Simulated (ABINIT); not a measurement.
The system is AlAs.

```xyz
2
Lattice="0.0000 2.8304 2.8304 2.8304 0.0000 2.8304 2.8304 2.8304 0.0000" Properties=species:S:1:pos:R:3 pbc="T T T"
As    4.2456    4.2456    4.2456
Al    0.0000    0.0000    0.0000
```

Base run:

```yaml
Program: ABINIT 10.8.3 (patched build)
Functional: OLYP
Potentials_or_basis: JTH PAW PBE v2.0
Cutoff: 544 eV
k_mesh: 8 × 8 × 8
Occupations: fermi-dirac, width 0.05 eV
Spin: no spin polarisation
```

Its results: band gap on the k mesh 1.74 eV, indirect (least direct gap 2.34 eV); pressure 3.0 GPa.

The run is repeated on the same cell with these changes: functional from OLYP to PW91. What comes out?

Band gap on the k mesh 1.46 eV, indirect (least direct gap 2.02 eV); pressure 2.3 GPa.

PW91 binds more tightly than OLYP, so the same cell stands under less pressure.

Caveats: the PAW data sets were made with another functional, which shifts forces and pressure a little.

Wall-clock times with 2 atoms in the input: PW91 band structure, 74 s; OLYP band structure, 76 s. They ran on one thread of Arm Neoverse V1. Launch command: `abinit run.abi > log 2>&1`. Each time covers all that its run computed. The hosts were shared with other jobs.
